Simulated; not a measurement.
The system is TaTi.

```xyz
2
Lattice="1.6329 -2.2975 0.0000 1.6329 2.2975 0.0000 0.0000 0.0000 4.6841" Properties=species:S:1:pos:R:3 pbc="T T T"
Ta    0.0000    0.0000    0.0000
Ti    1.6329    0.0000    2.3421
```

The cell comes from a database or a generator and needn't be the stable form of this composition.

Base run:

| Quantity | Value |
| --- | --- |
| Program | unnamed code |
| Functional | r2SCAN |
| Potentials or basis | all-electron LAPW, scalar-relativistic |
| Cutoff | 272 eV |
| Density cutoff | 1089 eV |
| Basis error allowed | 0.001 eV/atom |
| k mesh | 10 × 10 × 6 |
| Occupations | fermi-dirac, width 0.05 eV |
| Spin | no spin polarisation |

Its results: pressure -0.1 GPa.

Q: After a change of settings the same cell gave: pressure -9.2 GPa. Which change was it?
A. functional from r2SCAN to PBEsol; potentials or basis from all-electron LAPW, scalar-relativistic to all-electron LAPW, inner shells corrected to Dirac's equation
B. functional from r2SCAN to PBEsol; potentials or basis from all-electron LAPW, scalar-relativistic to all-electron LAPW, non-relativistic
C. functional from r2SCAN to PBEsol; potentials or basis from all-electron LAPW, scalar-relativistic to all-electron PAW datasets made for the crystal
D. functional from r2SCAN to LDA

A: D.

Not every run made on this cell is shown here.

Wall times with 2 atoms in the input: LDA band structure, 44 s; r2SCAN band structure, 48 s; PBEsol band structure (4 runs), 44 s to 2.3 min each. They ran on one thread of Arm Neoverse V2 or Intel Xeon at 2.5 GHz (Skylake/Cascade Lake). This isn't a like-for-like benchmark. The hosts were shared with other jobs. The program was a development build.
